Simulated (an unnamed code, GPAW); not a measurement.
Given: the input of a run of the unnamed code on YSb. Atoms were shifted at random by some hundredths of an Å from the given cell, which wasn't relaxed again for these runs.

input.yaml

```yaml
crystal:
  lattice:
    - [0.0, 3.095, 3.095]
    - [3.095, 0.0, 3.095]
    - [3.095, 3.095, 0.0]
  atoms:
    - { symbol: Sb, position: [-0.005443, 0.000941, -0.004811] }
    - { symbol: "Y", position: [0.50423, 0.499073, 0.505582] }
kpoints:
  mp_grid: { grid: [8, 8, 8] }
scf:
  occupations: { method: fermi_dirac, width: 0.05 }
hamiltonian:
  xc: pbesol
  pseudopotentials: { kind: all_electron, lapw: { basis_error: 0.001 } }
output:
  forces: true
  stress: true
  eigenvalues: true
  populations: true
```

Potentials or basis: all-electron LAPW, scalar-relativistic.

Launch:

```sh
$ dft run input.yaml --threads 1 --pin off --max-ram 3072MiB --backend cpu --events-out ev --progress --plain --runs-dir out
```

**Question.** What does the same run look like in GPAW 26.7.0 (ASE script)? Potentials or basis there: PAW data sets generated for this functional, cutoff 600 eV.

**Answer.** As run (cutoffs and basis follow the program's own potentials, and thresholds, step limits or extra output files can differ):

Contents of run.py:

```python
from ase import Atoms
from ase.dft.bandgap import bandgap
from ase.io import write
from ase.units import GPa
from gpaw import GPAW, PW, setup_paths

setup_paths.insert(0, '.')

atoms = Atoms(['Sb', 'Y'],
              cell=[[0.0, 3.095, 3.095],
                    [3.095, 0.0, 3.095],
                    [3.095, 3.095, 0.0]],
              scaled_positions=[[-0.005443, 0.000941, -0.004811],
                                [0.50423, 0.499073, 0.505582]],
              pbc=True)

calc = GPAW(mode=PW(600),
            xc='PBEsol',
            kpts={'size': (8, 8, 8), 'gamma': True},
            occupations={'name': 'fermi-dirac', 'width': 0.05},
            nbands=24,
            convergence={'density': 1e-05, 'energy': 1e-05},
            maxiter=150,
            txt='gpaw.txt')
atoms.calc = calc
energy = atoms.get_potential_energy()
forces = atoms.get_forces()
stress = atoms.get_stress()
calc.write('gs.gpw')
write('result.traj', atoms)
print(f'Energy: {energy:.6f} eV')
print('Forces (eV/A):')
print(forces.round(4))
print('Stress (GPa):', (stress / GPa).round(3))
print('Fermi level:', round(calc.get_fermi_level(), 4), 'eV')
print(f'Gap: {bandgap(calc)[0]:.4f} eV, direct: {bandgap(calc, direct=True)[0]:.4f} eV')
```

Potentials or basis: PAW data sets generated in the run's folder for this functional, pw.

Run with:

```bash
$ gpaw-setup -f PBEsol Sb Y
$ OMP_NUM_THREADS=1 python run.py
```

Both were run:

|  | unnamed code | GPAW |
| --- | --- | --- |
| Pressure | -2.0 GPa | -2.2 GPa |
| Largest force | 0.339 eV/Å | 0.335 eV/Å |

Where the unnamed code's input types no cutoff or centring, it takes its own default and a Γ-centred mesh.

Pressure is positive in compression.

Wall time with 2 atoms in the input: PBEsol single point in the unnamed code, 1.9 min on one thread of Intel Xeon Platinum 8375C (Ice Lake). Time covers all that its run computed. The hosts were shared, so the times are rough. The unnamed code was a development build.
